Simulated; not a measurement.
The system is Lu.

```
Lu
1.0
     3.50310    0.00000    0.00000
    -1.75155    3.03377    0.00000
     0.00000    0.00000    5.55090
Lu
2
Direct
  0.66667 0.33333 0.75000
  0.33333 0.66667 0.25000
```

Base run:

```yaml
Program: an electronic-structure code
Functional: PBEsol
Potentials_or_basis: all-electron LAPW, scalar-relativistic
Cutoff: 173 eV
Density_cutoff: 690 eV
Basis_error_allowed: 0.001 eV/atom
k_mesh: 9 × 9 × 5
Occupations: fermi-dirac, width 0.05 eV
Spin: no spin polarisation
```

Its results: pressure -3.0 GPa.

Problem. The run is repeated on the same cell with these changes: functional from PBEsol to r2SCAN. What comes out?

Solution. Pressure -0.6 GPa.

Not every run made on this cell is shown here.

Time and hardware: of two timed runs behind this (inputs of 2 atoms), the shorter needed 19 s of wall time and the longer 20 s, on one thread of Arm Neoverse V2. The hosts were shared, and the program was a development build.
